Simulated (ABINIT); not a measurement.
Crystal: TaSe2.

```
Ta Se
1.0
     3.50985    0.00000    0.00000
    -1.75492    3.03962    0.00000
     0.00000    0.00000    6.59960
Ta Se
1 2
Direct
  0.00000 0.00000 0.00000
  0.33333 0.66667 0.24661
  0.66667 0.33333 0.75339
```

The cell is a database's computed one.

Base run:

```yaml
Program: ABINIT 10.8.3 (patched build)
Functional: rPW86PBE
Potentials_or_basis: JTH PAW PBE v2.0
Cutoff: 517 eV
k_mesh: 9 × 9 × 4
Occupations: fermi-dirac, width 0.05 eV
Spin: no spin polarisation
```

Its results: band gap on the k mesh none (metal or under the smearing width); pressure 5.8 GPa; largest force 0.728 eV/Å.

Q: After a change of settings the same cell gave: band gap on the k mesh none (metal or under the smearing width); pressure 0.9 GPa; largest force 0.236 eV/Å. Which change was it?
A. functional from rPW86PBE to RPBE
B. functional from rPW86PBE to SOGGA
C. functional from rPW86PBE to HCTH407
D. functional from rPW86PBE to BP86

A: C.

Caveats: the PAW data sets were made with another functional, which shifts forces and pressure a little; spin-orbit coupling is left out, which moves the levels of the heavy elements.

Timing: 12 timed runs behind this (inputs of 3 atoms) needed 20 s to 2.8 min of wall time each (median 2 min), on one thread of Intel Xeon at 2.7 GHz. For example: PBE single point (2 runs), 20 s to 1.8 min each; PBE band structure, 2.6 min. Each time covers all that its run computed. The hosts were shared with other jobs, which can slow a run.
